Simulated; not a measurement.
# TlFeS$_{2}$: levels along high-symmetry lines

```
Tl Fe S
1.0
    -1.84784    1.84784    6.25339
     1.84784   -1.84784    6.25339
     1.84784    1.84784   -6.25339
Tl Fe S
1 1 2
Direct
  0.00000 0.00000 0.00000
  0.75000 0.25000 0.50000
  0.66524 0.66524 0.00000
  0.33476 0.33476 0.00000
```

Atoms are numbered in the order listed.

Structure from Materials Project entry mp-12776 (possibly hypothetical), not relaxed further.

Spin polarisation is left out, and whether a magnetic state lies lower isn't shown here.

Spin–orbit coupling is left out, though it moves levels of the heavy atoms by tenths of an eV or more.

Level of theory: DFT, PBE, all-electron LAPW, scalar-relativistic.

The runs use a Γ-centred 14×14×14 k mesh, Fermi–Dirac smearing of 0.05 eV, basis error target 1 meV/atom, no spin polarisation.

Points in fractions of the reciprocal vectors of this cell: Γ (0, 0, 0), X (0, 0, 0.5), P (0.25, 0.25, 0.25), N (0, 0.5, 0), M (0.5, 0.5, -0.5), S (0.272, 0.728, -0.272), S0 (-0.272, 0.272, 0.272). The path joins them by straight lines in the order Γ–X–P–N–Γ–M–S–S0–Γ; legs that retrace an earlier one aren't tabulated. Energies are in eV from the Fermi level.

**Question.** Metal or insulator at this level of theory?

**Answer.** No gap opens: metallic or semimetallic.

**Question.** Tabulate bands 40 to 47, counted from the lowest band of the run, along the path.

**Answer.** 
| k (1/Å) | point | band 40 | band 41 | band 42 | band 43 | band 44 | band 45 | band 46 | band 47 |
| --- | --- | --- | --- | --- | --- | --- | --- | --- | --- |
| 0.00 | Γ | -3.00 | -2.07 | -2.07 | -1.38 | -0.36 | 1.65 | 1.66 | 1.66 |
| 0.30 |  | -3.30 | -2.34 | -2.15 | -0.99 | -0.54 | 0.86 | 1.71 | 1.74 |
| 0.60 |  | -3.93 | -2.62 | -2.28 | -0.97 | -0.52 | -0.24 | 0.95 | 0.98 |
| 0.90 |  | -3.25 | -3.24 | -2.32 | -1.17 | -1.09 | -0.63 | -0.11 | 0.12 |
| 1.20 | X | -2.76 | -2.56 | -2.46 | -1.42 | -1.17 | -1.07 | -0.73 | -0.20 |
| 1.26 |  | -2.79 | -2.52 | -2.45 | -1.42 | -1.17 | -1.07 | -0.78 | -0.16 |
| 1.33 |  | -2.85 | -2.45 | -2.44 | -1.44 | -1.16 | -1.06 | -0.88 | -0.07 |
| 1.39 |  | -2.89 | -2.44 | -2.40 | -1.46 | -1.14 | -1.06 | -0.96 | 0.00 |
| 1.45 | P | -2.90 | -2.43 | -2.38 | -1.47 | -1.13 | -1.06 | -1.00 | 0.03 |
| 1.67 |  | -3.36 | -2.59 | -2.08 | -1.27 | -1.23 | -0.79 | -0.48 | 0.07 |
| 1.88 |  | -3.75 | -2.89 | -1.99 | -1.17 | -0.75 | -0.28 | 0.08 | 0.50 |
| 2.09 |  | -3.45 | -3.01 | -2.24 | -1.12 | -0.18 | 0.21 | 0.47 | 0.96 |
| 2.30 | N | -3.39 | -2.82 | -2.48 | -1.13 | -0.02 | 0.45 | 0.98 | 0.99 |
| 2.53 |  | -3.56 | -2.75 | -2.15 | -1.05 | 0.04 | 0.25 | 1.15 | 1.28 |
| 2.75 |  | -3.51 | -2.56 | -2.03 | -0.79 | -0.55 | 0.85 | 1.55 | 1.59 |
| 2.97 |  | -3.13 | -2.27 | -2.11 | -1.09 | -0.48 | 1.28 | 1.65 | 1.83 |
| 3.19 | Γ | -3.00 | -2.07 | -2.07 | -1.38 | -0.36 | 1.65 | 1.66 | 1.66 |
| 3.32 |  | -2.95 | -2.08 | -2.08 | -1.38 | -0.35 | 1.67 | 1.69 | 1.69 |
| 3.44 |  | -2.82 | -2.10 | -2.10 | -1.38 | -0.32 | 1.73 | 1.77 | 1.77 |
| 3.57 |  | -2.68 | -2.13 | -2.13 | -1.38 | -0.28 | 1.84 | 1.85 | 1.85 |
| 3.69 | M | -2.62 | -2.14 | -2.14 | -1.38 | -0.27 | 1.89 | 1.89 | 1.93 |
| 3.89 |  | -2.65 | -2.32 | -2.29 | -1.15 | -0.33 | 1.35 | 1.60 | 1.83 |
| 4.08 |  | -2.98 | -2.53 | -2.42 | -0.68 | -0.59 | 0.73 | 0.92 | 1.67 |
| 4.27 |  | -3.03 | -2.72 | -2.63 | -0.98 | -0.13 | 0.15 | 0.66 | 1.38 |
| 4.47 | S | -3.21 | -2.81 | -2.58 | -1.13 | 0.00 | 0.37 | 0.70 | 1.03 |
| 4.60 |  | -3.33 | -2.82 | -2.50 | -1.13 | -0.01 | 0.43 | 0.85 | 0.99 |
| 4.73 |  | -3.39 | -2.82 | -2.48 | -1.13 | -0.02 | 0.45 | 0.98 | 0.99 |
| 4.86 |  | -3.33 | -2.82 | -2.50 | -1.13 | -0.01 | 0.43 | 0.85 | 0.99 |
| 4.99 | S0 | -3.21 | -2.81 | -2.58 | -1.13 | 0.00 | 0.37 | 0.70 | 1.03 |
| 5.22 |  | -3.57 | -2.78 | -2.08 | -1.08 | 0.19 | 0.27 | 1.19 | 1.24 |
| 5.45 |  | -3.58 | -2.59 | -1.97 | -0.86 | -0.44 | 0.82 | 1.51 | 1.72 |
| 5.69 |  | -3.18 | -2.30 | -2.10 | -1.04 | -0.51 | 1.25 | 1.64 | 1.83 |
| 5.92 | Γ | -3.00 | -2.07 | -2.07 | -1.38 | -0.36 | 1.65 | 1.66 | 1.66 |

The run behind this (4 atoms in its input) took 13 min of wall time on one thread (processor not recorded). The program was a development build.
